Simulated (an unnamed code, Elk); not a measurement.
## Deep levels in Ti

```xyz
1
Lattice="-1.6410 1.6410 1.6410 1.6410 -1.6410 1.6410 1.6410 1.6410 -1.6410" Properties=species:S:1:pos:R:3 pbc="T T T"
Ti    0.0000    0.0000    0.0000
```

The conventional cell has a = 3.282 Å, b = 3.282 Å, c = 3.282 Å, α = 90.00°, β = 90.00°, γ = 90.00°. Around Ti (atom 1) lie 8 Ti at 2.84 Å.

The cell is a measured one (Crystallography Open Database entry 9012924); the temperature and pressure of the measurement aren't taken into account, and nothing was relaxed.

Theory: Elk 11.2.3 with local patches, DFT, PBE, all-electron APW+lo, Dirac cores, scalar-relativistic bands.

Sampling and basis: a Γ-centred 12×12×12 k mesh, Fermi–Dirac smearing of 0.0272 eV, R·Kmax = 8 on the mean sphere radius, lmax = 10, no spin polarisation; the unnamed code's LAPW agrees with Elk's plain run of this crystal in finding no gap (where the two part, Elk's levels and gaps are left out).

Levels are Kohn–Sham eigenvalues in eV below the Fermi level. Cores are solved by the Dirac equation on point nuclei, without Breit or QED terms; the bands are scalar-relativistic. These are initial-state values: measured binding energies are usually larger (except deep s levels of the heaviest atoms), while splittings and shifts carry over better.

Task: List the core levels of Ti.

Result: 1s 4862.0, 2s 530.78, 2p1/2 441.95, 2p3/2 436.18.

Task: What are the spin–orbit splittings of the core shells of Ti?

Result: 2p 5.8 eV.

Shifts from these values (positive: deeper below the Fermi level) under changes of the run:

| change | Ti 1s (eV) | Ti 2p3/2 (eV) |
| --- | --- | --- |
| functional PBEsol | -6.00 | -0.36 |
| volume scaled by 1.02 | +0.06 | +0.07 |
| volume scaled by 1.04 | +0.12 | +0.13 |
| functional AM05 | -11.78 | -0.53 |
| volume scaled by 0.96 | -0.14 | -0.14 |
| volume scaled by 0.98 | -0.07 | -0.07 |
| volume scaled by 0.99 | -0.03 | -0.03 |
| volume scaled by 1.06 | +0.18 | +0.19 |
| volume scaled by 0.94 | -0.21 | -0.22 |
| volume scaled by 1.01 | +0.03 | +0.03 |

Wall times: unnamed code, 7.4 s, on one thread of Arm Neoverse N1 (where recorded). The times give a sense of scale. Some hosts were shared, and the unnamed code was a development build.
